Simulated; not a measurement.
SrMn2P2:

```
CELL_PARAMETERS angstrom
3.85173 0.00000 0.00000
-1.92586 3.33569 0.00000
0.00000 0.00000 7.12575
ATOMIC_POSITIONS crystal
Sr 0.00000 0.00000 0.00000
Mn 0.33333 0.66667 0.61223
Mn 0.66667 0.33333 0.38777
P 0.33333 0.66667 0.29406
P 0.66667 0.33333 0.70594
```

The cell is a database's computed one.

* Program: an electronic-structure code
* Task: relaxation of cell and atoms
* Functional: RPBE
* Dispersion: D4
* Potentials or basis: built-in PAW
* Cutoff: 420 eV (not typed: the program's choice for these potentials)
* k mesh: 8 × 8 × 4
* Occupations: fermi-dirac, width 0.05 eV
* Spin: collinear spin, ferromagnetic start
* Starting moments: [0.0, 4.0, 4.0, 0.0, 0.0] μB

At the start: volume 18.31 Å³/atom.

Problem. How do energy, volume and symmetry change on relaxing?

Solution. It ends after 5 steps and the volume is 17.69 Å³/atom (-3.4 %); space group P-3m1 (No. 164, to 0.05 Å); moment 4.06 μB per cell.

Step by step:
| step | energy change (eV) | largest force (eV/Å) | volume (Å³) |
| --- | --- | --- | --- |
| 1 | 0.0000 | 0.0518 | 91.55 |
| 2 | -0.0212 | 0.1635 | 89.04 |
| 3 | -0.0294 | 0.0175 | 88.31 |
| 4 | -0.0295 | 0.0039 | 88.43 |
| 5 | -0.0289 | 0.0039 | 88.43 |

Final structure:
```
Sr Mn P
1.0
     3.79006    0.00000    0.00000
    -1.89503    3.28229    0.00000
     0.00000    0.00000    7.10859
Sr Mn P
1 2 2
Direct
  0.00000 0.00000 0.00000
  0.33333 0.66667 0.61064
  0.66667 0.33333 0.38936
  0.33333 0.66667 0.29301
  0.66667 0.33333 0.70699
```

Caveat: the plane-wave basis is chosen anew once the cell has moved, so the energies of steps on either side of that aren't comparable; only a ferromagnetic start was run, and an antiferromagnetic order may lie lower in energy; pairwise dispersion overbinds metals, which lowers pressure and volume; the PAW data sets come from PBE, with cores solved anew for the run's functional, which leaves a small shift of forces and pressure.

The RPBE+D4 cell relaxation behind this (5 atoms in its input) needed 32 s of wall time on 2 threads of Intel Xeon Platinum 8375C (Ice Lake), with a peak memory of 0.59 GiB. Launch command: `dft run input.yaml --threads 2 --pin off --max-ram 5632MiB --backend cpu --events-out ev --progress --plain --runs-dir out`. The host was shared with other jobs. The program was a development build.
